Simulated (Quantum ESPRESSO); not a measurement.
Mg2Ge in Quantum ESPRESSO: the effect of functional

Crystal: Mg2Ge.

```
CELL_PARAMETERS angstrom
0.00000 3.18900 3.18900
3.18900 0.00000 3.18900
3.18900 3.18900 0.00000
ATOMIC_POSITIONS crystal
Ge 0.00000 0.00000 0.00000
Mg 0.75000 0.75000 0.75000
Mg 0.25000 0.25000 0.25000
```

Alike in all runs:

- Program: Quantum ESPRESSO 7.5
- Task: dielectric tensor
- Cutoff: 612 eV
- Density cutoff: 4898 eV
- k mesh: 4 × 4 × 4, shifted
- Occupations: fermi-dirac, width 0.05 eV
- Spin: no spin polarisation

```tsv
functional	potentials or basis	pressure (GPa)	dielectric constant (mean)
LDA	GBRV 1.5 LDA	-2.4	19.78
PBEsol	GBRV 1.5 PBEsol	-0.5	19.01
WC	GBRV 1.5 PBE	-0.3	18.98
BLYP	GBRV 1.5 PBE	?	?
AM05	GBRV 1.5 PBE	-0.4	19.29
```

Q: What does the run with functional BLYP give?

A: Pressure 2.1 GPa; dielectric constant 17.98 mean.

Caveats: the potentials were made for another functional, which shifts forces and pressure (some runs).

Runs at the PBE level aren't shown here.

Run times: 5 timed runs behind this (inputs of 3 atoms) took 3.3 to 3.7 min of wall time each (median 3.7 min), on one thread of AMD EPYC 7R43 (Zen 3). The hosts were shared, so the times are rough.
